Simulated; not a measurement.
# Relaxation of CrSn3S8

All numbers below come from DFT PBE, scalar-relativistic, plane waves, PAW. Run with 420 eV cutoff, 2×2×2 k-mesh, Gaussian smearing of 0.01 eV, collinear spin.

What was changed: Cr on a Sn site (Wyckoff letter a), charge -1, atoms relaxed at the host's cell.

In a supercell of 12 atoms the defect feels its periodic images.

Command:

```bash
dft run input.yaml --threads 4 --pin off --max-ram 10240MiB --backend cpu --events-out ev --progress --plain --runs-dir out
```

Input:

```yaml
crystal:
  lattice:
    - [0.0, 0.0, 6.8276761428]
    - [7.406249828, 0.0, 0.0]
    - [-3.703124914, 6.4140004978, 0.0]
  atoms:
    - { symbol: Cr, position: [0.0, 0.0, 0.0], spin: 3.0 }
    - { symbol: Sn, position: [0.0, 0.0, 0.5] }
    - { symbol: Sn, position: [0.0, 0.5, 0.0] }
    - { symbol: Sn, position: [0.0, 0.5, 0.5] }
    - { symbol: S, position: [0.1994801929, 0.1561505016, 0.3123010032] }
    - { symbol: S, position: [0.1994801929, 0.1561505016, 0.8438494984] }
    - { symbol: S, position: [0.2169188856, 0.6666666667, 0.3333333333] }
    - { symbol: S, position: [0.1994801929, 0.6876989968, 0.8438494984] }
    - { symbol: S, position: [0.8005198071, 0.3123010032, 0.1561505016] }
    - { symbol: S, position: [0.7830811144, 0.3333333333, 0.6666666667] }
    - { symbol: S, position: [0.8005198071, 0.8438494984, 0.1561505016] }
    - { symbol: S, position: [0.8005198071, 0.8438494984, 0.6876989968] }
  host:
    lattice:
      - [3.703124914, 0.0, 0.0]
      - [-1.851562457, 3.2070002489, 0.0]
      - [0.0, 0.0, 6.8276761428]
    atoms:
      - { symbol: Sn, position: [0.0, 0.0, 0.0] }
      - { symbol: S, position: [0.3333333333, 0.6666666667, 0.2164499887] }
      - { symbol: S, position: [0.6666666667, 0.3333333333, 0.7835500113] }
total_charge: -1
basis:
  ecutwfc: 420
  xc_grid: 2
kpoints:
  mp_grid: { grid: [2, 2, 2], shift: [0.0, 0.0, 0.0] }
hamiltonian:
  xc: pbe
scf:
  occupations: { method: gaussian, width: 0.01 }
output:
  forces: true
  stress: false
  eigenvalues: true
  populations: true
  charged_corrections:
    defect_position: [0.0, 0.0, 0.0]
    epsilon: [[16.679, 0.0, 0.0], [0.0, 16.679, 0.0], [0.0, 0.0, 3.6595]]
  write_density: true
  write_potential: true
  elf: true
  volumetric_format: npy
magnetization:
  spin_polarized: true
relax:
  adjacent_minimum: "off"
  f_tol: 0.025
  max_steps: 45
```

F is the free energy.

Steps:

```json
{"step": "1", "F − F(1) (eV)": "0.0000", "largest force component (eV/Å)": "0.176"}
{"step": "2", "F − F(1) (eV)": "-0.0172", "largest force component (eV/Å)": "0.108"}
{"step": "3", "F − F(1) (eV)": "-0.0201", "largest force component (eV/Å)": "0.006"}
{"step": "4", "F − F(1) (eV)": "-0.0201", "largest force component (eV/Å)": "0.006"}
```

Relaxed structure:

```
CELL_PARAMETERS angstrom
0.00000 0.00000 6.82768
7.40625 0.00000 0.00000
-3.70312 6.41400 0.00000
ATOMIC_POSITIONS crystal
Cr 0.00000 0.00000 0.00000
Sn 0.00000 0.00000 0.50000
Sn 0.00000 0.50000 0.00000
Sn 0.00000 0.50000 0.50000
S 0.20159 0.15790 0.31581
S 0.20159 0.15790 0.84210
S 0.21940 0.66667 0.33333
S 0.20159 0.68419 0.84210
S 0.79841 0.31581 0.15790
S 0.78060 0.33333 0.66667
S 0.79841 0.84210 0.15790
S 0.79841 0.84210 0.68419
```

Symmetry: P-3m1, No. 164, trigonal system. The conventional cell has a = 7.406 Å, b = 7.406 Å, c = 6.828 Å, α = 90.00°, β = 90.00°, γ = 120.00°. Cr (site symmetry -3m) has 6 S at 2.45 Å as nearest neighbours. Sn (site symmetry 2/m) has 6 S at 2.59 to 2.61 Å as nearest neighbours. Around S (site symmetry m) lie 1 Cr at 2.45 Å and 2 Sn at 2.59 Å. S (site symmetry 3m) has 3 Sn at 2.61 Å as nearest neighbours.

The run converged. The run took 30 s on 4 threads of Intel(R) Xeon(R) Processor @ 2.50GHz (Skylake/Cascade Lake), on a shared host, peak memory 0.87 GiB.